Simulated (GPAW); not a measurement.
# PtS2 (P-3m1) in GPAW: relaxation of cell and atoms with revPBE+D4

Aim: the relaxation of cell and atoms of PtS2 with revPBE+D4.

Program: GPAW 26.7.0. These are calculated values, not measurements. Logs are shortened: lines on timing, memory, paths and dates and some standing lists are left out, and cuts for length are marked. The log counts tension as positive stress, the text compression.

### 1 Starting point

It takes space group P-3m1 (No. 164, trigonal). The conventional cell has a = 3.543 Å, b = 3.543 Å, c = 5.039 Å, α = 90.00°, β = 90.00°, γ = 120.00°. Pt (site symmetry -3m) is surrounded by 6 S at 2.34 Å. Around S (site symmetry 3m) lie 3 Pt at 2.34 Å.

### 2 Relaxation of cell and atoms, revPBE+D4

run.py

```python
from ase.calculators.mixing import SumCalculator
from ase.filters import FrechetCellFilter
from ase.io import read, write
from ase.optimize import BFGS
from dftd4.ase import DFTD4
from gpaw import GPAW, PW

atoms = read('POSCAR')

calc = GPAW(mode=PW(600),
            xc='revPBE',
            kpts={'size': (9, 9, 5), 'gamma': True},
            occupations={'name': 'fermi-dirac', 'width': 0.05},
            nbands=26,
            convergence={'density': 1e-05, 'forces': 0.0001},
            maxiter=150,
            txt='gpaw.txt')
atoms.calc = SumCalculator([calc, DFTD4(method='revpbe')])
opt = BFGS(FrechetCellFilter(atoms), trajectory='relax.traj', logfile='-')
done = opt.run(fmax=0.01, steps=100)
calc.write('gs.gpw')
write('result.traj', atoms)
print('Converged:', done)
print('Cell:', atoms.cell.cellpar().round(4))
print('Volume:', round(atoms.get_volume(), 4))
print(atoms.get_scaled_positions().round(5))
```

POSCAR

```
PtS2
1.0
    3.5432000000      0.0000000000      0.0000000000
   -1.7716000000      3.0685012107      0.0000000000
    0.0000000000      0.0000000000      5.0388000000
Pt S
1 2
Direct
    0.0000000000      0.0000000000      0.0000000000
    0.6666666667      0.3333333333      0.7730000000
    0.3333333333      0.6666666667      0.2270000000
```

Potentials or basis: the program's PAW data sets (release 1.2.1) made for this functional, pw.

Launch:

```console
OMP_NUM_THREADS=1 python run.py
```

gpaw.txt:

```text
__  _  _
 | _ |_)|_||  |
 |__||  | ||/\| - 26.7.0

Input parameters:
  mode=PW(ecut=600.0),
  convergence={'density': 1e-05, 'forces': 0.0001},
  kpts=MonkhorstPack(size=(9, 9, 5), gamma=True),
  maxiter=150,
  nbands=26,
  occupations=Occupations(name='fermi-dirac', width=0.05),
  xc=XC(name='revPBE')

Diagonalizing LCAO Hamiltonian
Converting LCAO to pw mode

            S

         S

       Pt

Atoms  # Å, Bohr magnetons
|   | symbol |         x |        y |        z |    initial magnetic moments |
|---|--------|-----------|----------|----------|-----------------------------|
| 0 |     Pt |  0.000000 | 0.000000 | 0.000000 | ( 0.0000,  0.0000,  0.0000) |
| 1 |      S |  1.771600 | 1.022834 | 3.894992 | ( 0.0000,  0.0000,  0.0000) |
| 2 |      S | -0.000000 | 2.045667 | 1.143808 | ( 0.0000,  0.0000,  0.0000) |

Unit cell  # Å
| periodic |         x |        y |        z |  lengths |     angles |
|----------|-----------|----------|----------|----------|------------|
|      yes |  3.543200 | 0.000000 | 0.000000 | 3.543200 |  90.000000 |
|      yes | -1.771600 | 3.068501 | 0.000000 | 3.543200 |  90.000000 |
|      yes |  0.000000 | 0.000000 | 5.038800 | 5.038800 | 120.000000 |

Number of symmetries: 12
Symmetry operations  # r_c * U_cc + t_c -> r_c
|    | kind |            matrix            |
|----|------|------------------------------|
|  0 |  σ   |  1, 1, 0,  0,-1, 0,  0, 0, 1 |
|  1 |  S6  |  1, 1, 0, -1, 0, 0,  0, 0,-1 |
|  2 |  E   |  1, 0, 0,  0, 1, 0,  0, 0, 1 |
|  3 |  C2  |  1, 0, 0, -1,-1, 0,  0, 0,-1 |
|  4 |  C2  |  0, 1, 0,  1, 0, 0,  0, 0,-1 |
|  5 |  C3  |  0, 1, 0, -1,-1, 0,  0, 0, 1 |
|  6 |  S6  |  0,-1, 0,  1, 1, 0,  0, 0,-1 |
|  7 |  σ   |  0,-1, 0, -1, 0, 0,  0, 0, 1 |
|  8 |  σ   | -1, 0, 0,  1, 1, 0,  0, 0, 1 |
|  9 |  i   | -1, 0, 0,  0,-1, 0,  0, 0,-1 |
| 10 |  C3  | -1,-1, 0,  1, 0, 0,  0, 0, 1 |
| 11 |  C2  | -1,-1, 0,  0, 1, 0,  0, 0,-1 |
[... 205 lines left out ...]
Forces  # eV/Ang
|        x |        y |        z |
|----------|----------|----------|
|  0.00000 |  0.00000 |  0.00000 |  # Pt   0
| -0.00000 |  0.00000 | -1.36414 |  # S    1
|  0.00000 | -0.00000 |  1.36414 |  # S    2

Interpolating wave functions to new cell

            S

         S

       Pt

Atoms  # Å, Bohr magnetons
|   | symbol |         x |        y |        z |    initial magnetic moments |
|---|--------|-----------|----------|----------|-----------------------------|
| 0 |     Pt |  0.000000 | 0.000000 | 0.000000 | ( 0.0000,  0.0000,  0.0000) |
| 1 |      S |  1.778631 | 1.026893 | 3.885905 | ( 0.0000,  0.0000,  0.0000) |
| 2 |      S | -0.000000 | 2.053786 | 1.167863 | ( 0.0000,  0.0000,  0.0000) |

Unit cell  # Å
| periodic |         x |        y |         z |  lengths |     angles |
|----------|-----------|----------|-----------|----------|------------|
|      yes |  3.557262 | 0.000000 | -0.000000 | 3.557262 |  90.000000 |
|      yes | -1.778631 | 3.080679 |  0.000000 | 3.557262 |  90.000000 |
|      yes | -0.000000 | 0.000000 |  5.053768 | 5.053768 | 120.000000 |

Number of symmetries: 12
Symmetry operations  # r_c * U_cc + t_c -> r_c
|    | kind |            matrix            |
|----|------|------------------------------|
|  0 |  σ   |  1, 1, 0,  0,-1, 0,  0, 0, 1 |
|  1 |  S6  |  1, 1, 0, -1, 0, 0,  0, 0,-1 |
|  2 |  E   |  1, 0, 0,  0, 1, 0,  0, 0, 1 |
|  3 |  C2  |  1, 0, 0, -1,-1, 0,  0, 0,-1 |
|  4 |  C2  |  0, 1, 0,  1, 0, 0,  0, 0,-1 |
|  5 |  C3  |  0, 1, 0, -1,-1, 0,  0, 0, 1 |
|  6 |  S6  |  0,-1, 0,  1, 1, 0,  0, 0,-1 |
|  7 |  σ   |  0,-1, 0, -1, 0, 0,  0, 0, 1 |
|  8 |  σ   | -1, 0, 0,  1, 1, 0,  0, 0, 1 |
|  9 |  i   | -1, 0, 0,  0,-1, 0,  0, 0,-1 |
| 10 |  C3  | -1,-1, 0,  1, 0, 0,  0, 0, 1 |
| 11 |  C2  | -1,-1, 0,  0, 1, 0,  0, 0,-1 |
[... 205 lines left out ...]
Forces  # eV/Ang
|        x |        y |        z |
|----------|----------|----------|
| -0.00000 |  0.00000 |  0.00000 |  # Pt   0
|  0.00000 | -0.00000 | -0.89951 |  # S    1
| -0.00000 |  0.00000 |  0.89951 |  # S    2

Interpolating wave functions to new cell

            S

         S

       Pt

Atoms  # Å, Bohr magnetons
|   | symbol |        x |         y |         z |    initial magnetic moments |
|---|--------|----------|-----------|-----------|-----------------------------|
| 0 |     Pt | 0.000000 | -0.000000 | -0.000000 | ( 0.0000,  0.0000,  0.0000) |
| 1 |      S | 1.787738 |  1.032151 |  3.862879 | ( 0.0000,  0.0000,  0.0000) |
| 2 |      S | 0.000000 |  2.064302 |  1.210015 | ( 0.0000,  0.0000,  0.0000) |

Unit cell  # Å
| periodic |         x |        y |         z |  lengths |     angles |
|----------|-----------|----------|-----------|----------|------------|
|      yes |  3.575476 | 0.000000 | -0.000000 | 3.575476 |  90.000000 |
|      yes | -1.787738 | 3.096453 |  0.000000 | 3.575476 |  90.000000 |
|      yes | -0.000000 | 0.000000 |  5.072893 | 5.072893 | 120.000000 |

Number of symmetries: 12
Symmetry operations  # r_c * U_cc + t_c -> r_c
|    | kind |            matrix            |
|----|------|------------------------------|
|  0 |  σ   |  1, 1, 0,  0,-1, 0,  0, 0, 1 |
|  1 |  S6  |  1, 1, 0, -1, 0, 0,  0, 0,-1 |
|  2 |  E   |  1, 0, 0,  0, 1, 0,  0, 0, 1 |
|  3 |  C2  |  1, 0, 0, -1,-1, 0,  0, 0,-1 |
|  4 |  C2  |  0, 1, 0,  1, 0, 0,  0, 0,-1 |
|  5 |  C3  |  0, 1, 0, -1,-1, 0,  0, 0, 1 |
|  6 |  S6  |  0,-1, 0,  1, 1, 0,  0, 0,-1 |
|  7 |  σ   |  0,-1, 0, -1, 0, 0,  0, 0, 1 |
|  8 |  σ   | -1, 0, 0,  1, 1, 0,  0, 0, 1 |
|  9 |  i   | -1, 0, 0,  0,-1, 0,  0, 0,-1 |
| 10 |  C3  | -1,-1, 0,  1, 0, 0,  0, 0, 1 |
| 11 |  C2  | -1,-1, 0,  0, 1, 0,  0, 0,-1 |
[... 205 lines left out ...]
Forces  # eV/Ang
|        x |        y |        z |
|----------|----------|----------|
|  0.00000 |  0.00000 |  0.00000 |  # Pt   0
|  0.00000 | -0.00000 | -0.19932 |  # S    1
| -0.00000 |  0.00000 |  0.19932 |  # S    2

Interpolating wave functions to new cell

            S

         S

       Pt

Atoms  # Å, Bohr magnetons
|   | symbol |         x |         y |         z |    initial magnetic moments |
|---|--------|-----------|-----------|-----------|-----------------------------|
| 0 |     Pt | -0.000000 | -0.000000 | -0.000000 | ( 0.0000,  0.0000,  0.0000) |
| 1 |      S |  1.787074 |  1.031768 |  3.850610 | ( 0.0000,  0.0000,  0.0000) |
| 2 |      S |  0.000000 |  2.063535 |  1.218699 | ( 0.0000,  0.0000,  0.0000) |

Unit cell  # Å
| periodic |         x |        y |         z |  lengths |     angles |
|----------|-----------|----------|-----------|----------|------------|
|      yes |  3.574148 | 0.000000 | -0.000000 | 3.574148 |  90.000000 |
|      yes | -1.787074 | 3.095303 |  0.000000 | 3.574148 |  90.000000 |
|      yes | -0.000000 | 0.000000 |  5.069309 | 5.069309 | 120.000000 |

Number of symmetries: 12
Symmetry operations  # r_c * U_cc + t_c -> r_c
|    | kind |            matrix            |
|----|------|------------------------------|
|  0 |  σ   |  1, 1, 0,  0,-1, 0,  0, 0, 1 |
|  1 |  S6  |  1, 1, 0, -1, 0, 0,  0, 0,-1 |
|  2 |  E   |  1, 0, 0,  0, 1, 0,  0, 0, 1 |
|  3 |  C2  |  1, 0, 0, -1,-1, 0,  0, 0,-1 |
|  4 |  C2  |  0, 1, 0,  1, 0, 0,  0, 0,-1 |
|  5 |  C3  |  0, 1, 0, -1,-1, 0,  0, 0, 1 |
|  6 |  S6  |  0,-1, 0,  1, 1, 0,  0, 0,-1 |
|  7 |  σ   |  0,-1, 0, -1, 0, 0,  0, 0, 1 |
|  8 |  σ   | -1, 0, 0,  1, 1, 0,  0, 0, 1 |
|  9 |  i   | -1, 0, 0,  0,-1, 0,  0, 0,-1 |
| 10 |  C3  | -1,-1, 0,  1, 0, 0,  0, 0, 1 |
| 11 |  C2  | -1,-1, 0,  0, 1, 0,  0, 0,-1 |
[... 134 lines left out ...]
SCF iterations
|iter     | |      energy | eigst |  dens |force |
|---------|-|-------------|-------|-------|------|
|iter:   1| |  -14.543814 | -1.60 |       |      |
|iter:   2| |  -14.517286 | -4.05 | -1.74 |      |
|iter:   3| |  -14.459938 | -3.00 | -1.82 |      |
|iter:   4| |  -14.458000 | -4.12 | -2.53 |      |
|iter:   5| |  -14.457928c| -5.62 | -3.05 |      |
|iter:   6| |  -14.457935c| -6.01 | -3.31 |      |
|iter:   7| |  -14.457935c| -7.51c| -4.10 |      |
|iter:   8| |  -14.457935c| -7.43c| -4.52 |      |
|iter:   9| |  -14.457935c| -7.99c| -5.32c|      |
|iter:  10| |  -14.457935c| -8.48c| -5.88c|-3.76 |
|iter:  11| |  -14.457935c| -8.97c| -6.48c|-5.44c|

Converged in 11 steps
Energy contributions relative to reference atoms: (reference = -522106.432426)

Energy contributions:
  Kinetic:           0.711269
  Coulomb:          -3.628732
  Zero:             -0.245895
  External:          0.000000
  Xc:              -11.294568
  Entropy:          -0.000021
  Spinorbit:         0.000000
  ----------------------------
  Free energy:     -14.457946
  Extrapolated:    -14.457935

dipole moment: (-6.174686, -10.694870, -17.515441)  # |e|*Ang
[... 33 lines left out ...]
Stress tensor  # eV/Ang^3
|         x |         y |         z |
|-----------|-----------|-----------|
| -0.029794 |  0.000000 | -0.000000 |
|  0.000000 | -0.029794 |  0.000000 |
| -0.000000 |  0.000000 | -0.027528 |

Forces  # eV/Ang
|        x |        y |        z |
|----------|----------|----------|
| -0.00000 |  0.00000 |  0.00000 |  # Pt   0
|  0.00000 | -0.00000 | -0.09542 |  # S    1
| -0.00000 |  0.00000 |  0.09542 |  # S    2

Diagonalizing LCAO Hamiltonian
Converting LCAO to pw mode

            S

         S

       Pt

Atoms  # Å, Bohr magnetons
|   | symbol |         x |         y |        z |    initial magnetic moments |
|---|--------|-----------|-----------|----------|-----------------------------|
| 0 |     Pt | -0.000000 | -0.000000 | 0.000000 | ( 0.0000,  0.0000,  0.0000) |
| 1 |      S |  1.780029 |  1.027700 | 3.796585 | ( 0.0000,  0.0000,  0.0000) |
| 2 |      S |  0.000000 |  2.055400 | 1.244032 | ( 0.0000,  0.0000,  0.0000) |

Unit cell  # Å
| periodic |         x |        y |         z |  lengths |     angles |
|----------|-----------|----------|-----------|----------|------------|
|      yes |  3.560057 | 0.000000 | -0.000000 | 3.560057 |  90.000000 |
|      yes | -1.780029 | 3.083100 |  0.000000 | 3.560057 |  90.000000 |
|      yes | -0.000000 | 0.000000 |  5.040617 | 5.040617 | 120.000000 |
[... 2604 lines left out ...]
Stress tensor  # eV/Ang^3
|         x |         y |         z |
|-----------|-----------|-----------|
| -0.053921 |  0.000001 | -0.000002 |
|  0.000001 | -0.053919 |  0.000001 |
| -0.000002 |  0.000001 | -0.054942 |

Forces  # eV/Ang
|        x |        y |        z |
|----------|----------|----------|
|  0.00000 |  0.00000 |  0.00000 |  # Pt   0
|  0.00003 | -0.00002 |  0.05156 |  # S    1
| -0.00003 |  0.00002 | -0.05156 |  # S    2

# Writing to gs.gpw (mode='')
```

Wall time 19 min (1 thread of Arm Neoverse V1, shared host); peak memory 0.67 GiB.

Results:

- Free energy: -16.9305 eV
- Relaxed volume: 16.55 Å³/atom
- Relaxed cell: a = 3.577 Å, b = 3.577 Å, c = 4.483 Å, α = 90.00°, β = 90.00°, γ = 120.00°
- Space group after relaxing (to 0.05 Å): P-3m1 (No. 164)
- Energy gained by relaxing: 74.4 meV/atom
- Ionic steps: 15
- Pressure after relaxing: 0.0 GPa
- Band gap on the k mesh: none (metal or under the smearing width)
- Dispersion energy per atom: -0.903 eV

The path:
```csv
step,energy change (eV),largest force (eV/Å),pressure (GPa),volume (Å³)
1,0.0000,1.4418,6.69,54.78
2,-0.0685,0.9729,3.12,55.38
3,-0.1180,0.2657,-1.86,56.16
4,-0.1231,0.1606,-2.38,56.08
5,-0.1384,0.0817,-2.98,55.33
6,-0.1509,0.1920,-2.37,54.16
7,-0.1598,0.1566,-0.77,52.93
8,-0.1648,0.0521,0.49,52.30
9,-0.1714,0.0874,1.71,51.71
10,-0.1836,0.2540,2.99,50.83
11,-0.2031,0.3736,3.82,49.51
12,-0.2157,0.2846,2.57,49.13
13,-0.2222,0.1209,0.56,49.62
14,-0.2232,0.0101,0.03,49.63
15,-0.2232,0.0001,-0.02,49.66
```

Final structure:
```cif
data_structure
_symmetry_space_group_name_H-M 'P 1'
_symmetry_Int_Tables_number 1
_cell_length_a 3.5768
_cell_length_b 3.5768
_cell_length_c 4.4827
_cell_angle_alpha 90.000
_cell_angle_beta 90.000
_cell_angle_gamma 120.000
_cell_volume 49.66
loop_
_atom_site_label
_atom_site_type_symbol
_atom_site_fract_x
_atom_site_fract_y
_atom_site_fract_z
_atom_site_occupancy
Pt1 Pt 0.00000 0.00000 0.00000 1
S1 S 0.66667 0.33333 0.73042 1
S2 S 0.33333 0.66667 0.26958 1
```

Levels at points of the mesh, in eV from the Fermi level:
| k point | band 11 | band 12 | band 13 | band 14 | band 15 | band 16 | band 17 | band 18 |
| --- | --- | --- | --- | --- | --- | --- | --- | --- |
| (0.00, 0.00, 0.00) | -2.48 | -1.54 | -1.54 | 0.33 | 0.90 | 0.90 | 3.39 | 5.24 |

Caveat: the real-space grid changes only in steps as the cell moves; pairwise dispersion overbinds metals, which lowers pressure and volume.
